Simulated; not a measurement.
Input and command of a calculation (plane waves; scalar-relativistic PAW potentials unless the input names others):

```yaml
crystal:
  lattice:
    - [2.423673806, 0.0, 0.0]
    - [-1.211836903, 2.0989630865, 0.0]
    - [0.0, 0.0, 3.9302206679]
  atoms:
    - { symbol: Co, position: [0.3333333333, 0.6666666667, 0.25], spin: 2.09 }
    - { symbol: Co, position: [0.6666666667, 0.3333333333, 0.75], spin: 2.09 }
basis:
  ecutwfc: 500
kpoints:
  mp_grid: { grid: [18, 18, 10] }
hamiltonian:
  xc: r2scan
scf:
  occupations: { method: gaussian, width: 0.1 }
  mixing: { algorithm: anderson, beta: 0.001, ndim: 1 }
  max_iter: 50
output:
  forces: true
  eigenvalues: true
  stress: true
magnetization:
  spin_polarized: true
relax:
  adjacent_minimum: "off"
  f_tol: 0.01
  max_steps: 30
  cell: { stress_tol: 0.1, fix: [volume] }
```

```bash
dft run input.yaml --threads 1 --pin off --max-ram 2560MiB --backend cpu --events-out ev --progress --plain --runs-dir out
```

Abridged log:
```
The last accepted step is kept in <dir> (removed where the run ends without a failure and the disk answers)
Pseudopotentials: kind: paw
Pseudopotential: Co, paw, valence charge 17, recommended cutoff 500 eV (meta_gga)
Functional definition: r2SCAN
Crystal: 2 atoms, lattice volume = 19.994 Å³
Basis set: ecut = 500 eV, 537 PW (Γ), exchange–correlation on 72×72×120 points (64 copies of the dense FFT grid, shifted against one another)
Bands: 24, of which v1, the nominal top of the filled ones, is band 17 counted from 1 (16 counted from 0)
Symmetry: 24 space group operations
Space group: P63/mmc (ITA 194), of the structure as read, at distance tolerance 2.7e-5 Å
Magnetic group: BNS 194.263 (UNI 1493), of the structure as read, at distance tolerance 2.7e-5 Å
k-points: 222 of 3240
Initial density: superposition of atomic densities (chi_scale 0.1, normalization cell)
Starting moments: Σ|m| = 4.18 μB on 2 of 2 sites
Initial wavefunctions: pseudopotential atomic-orbital guess
Functional: x = r2scan, c = r2scan; τ floored in thin density (d = 2e-4 eV/Å³)
SCF iter   1: F=—  HF=-10261.905233 eV  |F-HF|=—  |Δ(HF+E_count)|=         —  Δρ=1.08e-1 (↑3.89e-2 ↓1.08e-1) dr2=2.47e0  dr2_τ=1.85e-2  dr2_m=2.44e-1  M=3.798 μB ∫|m|=4.019 μB  β_m=0.00  ethr=3.10e-3  ⟨swp⟩=5.4  Hψ=39968  notcnv=0
Mixer restart at iter 1: flushing history
spin=Collinear: Kerker preconditioning applied to the charge; magnetization (m = ρ↑ − ρ↓) channel mixes plain (no charge-response kernel on spin).
SCF iter   2: F=—  HF=-10261.687930 eV  |F-HF|=—  |Δ(HF+E_count)|=   2.17e-1  Δρ=1.03e-1 (↑3.62e-2 ↓1.03e-1) dr2=2.22e0  dr2_τ=7.92e-2  dr2_m=2.29e-1  M=3.797 μB ∫|m|=4.006 μB  β_m=0.00  ethr=3.10e-3  ⟨swp⟩=2.0  Hψ=16048  notcnv=0  defer=871
SCF iter   3: F=—  HF=-10261.689619 eV  |F-HF|=—  |Δ(HF+E_count)|=   1.69e-3  Δρ=1.02e-1 (↑3.61e-2 ↓1.02e-1) dr2=2.21e0  dr2_τ=7.24e-2  dr2_m=2.28e-1  M=3.797 μB ∫|m|=4.006 μB  β_m=0.00  ethr=3.10e-3  ⟨swp⟩=1.0  Hψ=10656  notcnv=0  defer=871
SCF iter   4: F=—  HF=-10261.688421 eV  |F-HF|=—  |Δ(HF+E_count)|=   1.20e-3  Δρ=1.02e-1 (↑3.61e-2 ↓1.02e-1) dr2=2.20e0  dr2_τ=7.22e-2  dr2_m=2.27e-1  M=3.796 μB ∫|m|=4.006 μB  β_m=0.00  ethr=3.10e-3  ⟨swp⟩=1.0  Hψ=10656  notcnv=0  defer=871
SCF iter   5: F=—  HF=-10261.686429 eV  |F-HF|=—  |Δ(HF+E_count)|=   1.99e-3  Δρ=1.02e-1 (↑3.60e-2 ↓1.02e-1) dr2=2.19e0  dr2_τ=7.17e-2  dr2_m=2.25e-1  M=3.796 μB ∫|m|=4.007 μB  β_m=0.00  ethr=3.10e-3  ⟨swp⟩=1.0  Hψ=10656  notcnv=0  defer=871
SCF iter   6: F=—  HF=-10261.684695 eV  |F-HF|=—  |Δ(HF+E_count)|=   1.73e-3  Δρ=1.02e-1 (↑3.59e-2 ↓1.02e-1) dr2=2.18e0  dr2_τ=7.13e-2  dr2_m=2.24e-1  M=3.796 μB ∫|m|=4.007 μB  β_m=0.00  ethr=3.10e-3  ⟨swp⟩=1.0  Hψ=10656  notcnv=0  defer=871
SCF iter   7: F=—  HF=-10261.683305 eV  |F-HF|=—  |Δ(HF+E_count)|=         —  Δρ=9.60e-2 (↑4.16e-2 ↓9.60e-2) dr2=2.17e0  dr2_τ=6.91e-2  dr2_m=1.65e-1  M=3.733 μB ∫|m|=3.936 μB  β_m=0.00  ethr=3.10e-3  ⟨swp⟩=1.0  Hψ=10656  notcnv=0  defer=871
Mixer restart at iter 7: flushing history
SCF iter   8: F=—  HF=-10261.679503 eV  |F-HF|=—  |Δ(HF+E_count)|=   3.80e-3  Δρ=9.57e-2 (↑4.15e-2 ↓9.57e-2) dr2=2.16e0  dr2_τ=6.44e-2  dr2_m=1.64e-1  M=3.733 μB ∫|m|=3.936 μB  β_m=0.00  ethr=3.10e-3  ⟨swp⟩=1.0  Hψ=10656  notcnv=0  defer=871
   ...
SCF iter  43: F=-10261.170307 eV  HF=-10261.628057 eV  |F-HF|=4.58e-1  |Δ(HF+E_count)|=   1.19e-3  Δρ=8.81e-2 (↑3.76e-2 ↓8.81e-2) dr2=1.83e0  dr2_τ=5.30e-2  dr2_m=1.40e-1  M=3.728 μB ∫|m|=3.956 μB  β_m=0.00  ethr=3.10e-3  ⟨swp⟩=1.0  Hψ=10656  notcnv=0  defer=871
SCF iter  44: F=-10261.177446 eV  HF=-10261.626887 eV  |F-HF|=4.49e-1  |Δ(HF+E_count)|=   1.17e-3  Δρ=8.79e-2 (↑3.75e-2 ↓8.79e-2) dr2=1.82e0  dr2_τ=5.27e-2  dr2_m=1.40e-1  M=3.727 μB ∫|m|=3.957 μB  β_m=0.00  ethr=3.10e-3  ⟨swp⟩=1.0  Hψ=10656  notcnv=0  defer=871
SCF iter  45: F=-10261.184552 eV  HF=-10261.625731 eV  |F-HF|=4.41e-1  |Δ(HF+E_count)|=   1.16e-3  Δρ=8.76e-2 (↑3.73e-2 ↓8.76e-2) dr2=1.81e0  dr2_τ=5.24e-2  dr2_m=1.39e-1  M=3.727 μB ∫|m|=3.957 μB  β_m=0.00  ethr=3.10e-3  ⟨swp⟩=1.0  Hψ=10656  notcnv=0  defer=871
SCF iter  46: F=-10261.191628 eV  HF=-10261.624592 eV  |F-HF|=4.33e-1  |Δ(HF+E_count)|=   1.14e-3  Δρ=8.74e-2 (↑3.72e-2 ↓8.74e-2) dr2=1.81e0  dr2_τ=5.21e-2  dr2_m=1.38e-1  M=3.727 μB ∫|m|=3.958 μB  β_m=0.00  ethr=3.10e-3  ⟨swp⟩=1.0  Hψ=10656  notcnv=0  defer=871
SCF iter  47: F=-10261.198672 eV  HF=-10261.623467 eV  |F-HF|=4.25e-1  |Δ(HF+E_count)|=   1.12e-3  Δρ=8.72e-2 (↑3.71e-2 ↓8.72e-2) dr2=1.80e0  dr2_τ=5.18e-2  dr2_m=1.38e-1  M=3.727 μB ∫|m|=3.959 μB  β_m=0.00  ethr=3.10e-3  ⟨swp⟩=1.0  Hψ=10656  notcnv=0  defer=871
SCF iter  48: F=-10260.982157 eV  HF=-10261.779710 eV  |F-HF|=7.98e-1  |Δ(HF+E_count)|=   1.56e-1  Δρ=9.05e-2 (↑3.92e-2 ↓9.05e-2) dr2=1.95e0  dr2_τ=5.25e-2  dr2_m=1.45e-1  M=3.711 μB ∫|m|=3.958 μB  β_m=0.00  ethr=3.10e-3  ⟨swp⟩=8.6  Hψ=84442  notcnv=0
SCF iter  49: F=-10261.004400 eV  HF=-10261.758270 eV  |F-HF|=7.54e-1  |Δ(HF+E_count)|=   2.14e-2  Δρ=8.98e-2 (↑3.91e-2 ↓8.98e-2) dr2=1.93e0  dr2_τ=5.59e-2  dr2_m=1.42e-1  M=3.709 μB ∫|m|=3.957 μB  β_m=0.00  ethr=3.10e-3  ⟨swp⟩=8.1  Hψ=88115  notcnv=0
SCF iter  50: F=-10261.013349 eV  HF=-10261.757155 eV  |F-HF|=7.44e-1  |Δ(HF+E_count)|=   1.11e-3  Δρ=8.96e-2 (↑3.90e-2 ↓8.96e-2) dr2=1.92e0  dr2_τ=5.53e-2  dr2_m=1.42e-1  M=3.709 μB ∫|m|=3.957 μB  β_m=0.00  ethr=3.10e-3  ⟨swp⟩=8.1  Hψ=87940  notcnv=0
```

Find the fault.

The fault is mixing far too weak (scf.mixing: not typed → {"algorithm": "anderson", "beta": 0.001, "ndim": 1}, the first being the value of the sound run). Setting it back cures it. The log, from which this was withheld above, says: «Error: did not converge after 50 iterations: dr2 = 1.92e0 (threshold 1.00e-7), under the density mixer `anderson`; raise `scf.max_iter`, which need not help a stalled SCF, or adjust the mixing (`scf.mixing`) or, under a smearing, its width (`scf.occupations.width`, in either direction: another width is another result); this SCF holds its density and magnetisation to the symmetry operations that it keeps …» The run stopped without converging. A reference run from the same start on usual settings converged, and the end of its own relaxation has pressure 16.33 GPa, largest force 0.000 eV/Å, no gap on the mesh (its cell was held, or driven to that pressure on purpose).

It took 76 s on 1 thread of Arm Neoverse V2, on a shared host, peak memory 0.46 GiB.